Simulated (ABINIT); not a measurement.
HgSe in ABINIT: the effect of functional

Crystal: HgSe.

```xyz
2
Lattice="0.0000 2.9046 2.9046 2.9046 0.0000 2.9046 2.9046 2.9046 0.0000" Properties=species:S:1:pos:R:3 pbc="T T T"
Hg    0.0000    0.0000    0.0000
Se    2.9046    2.9046    2.9046
```

Measurements of this composition are mostly on another form, of space group No. 216.

Alike in all runs:

| Item | Value |
| --- | --- |
| Program | ABINIT 10.8.3 (patched build) |
| Task | single point |
| Potentials or basis | JTH PAW PBE v2.0 |
| Cutoff | 626 eV |
| k mesh | 8 × 8 × 8 |
| Occupations | fermi-dirac, width 0.05 eV |
| Spin | no spin polarisation |

```csv
functional,pressure (GPa)
LDA,-6.2
PBEsol,-4.2
RPBE,?
BLYP,4.5
AM05,-3.7
revPBE,1.2
PW91,-0.5
WC,-4.0
```

What does the run with functional RPBE give?

Pressure 1.9 GPa.

Caveats: the PAW data sets were made with another functional, which shifts forces and pressure a little.

Runs at the PBE level aren't shown here.

Cost: 8 timed runs behind this (inputs of 2 atoms) took 61 to 95 s of wall time each (median 76 s), on one thread of Arm Neoverse N1. For example: revPBE single point, 61 s; PBEsol single point, 95 s. This isn't a like-for-like benchmark. The hosts were shared with other jobs, which can slow a run.
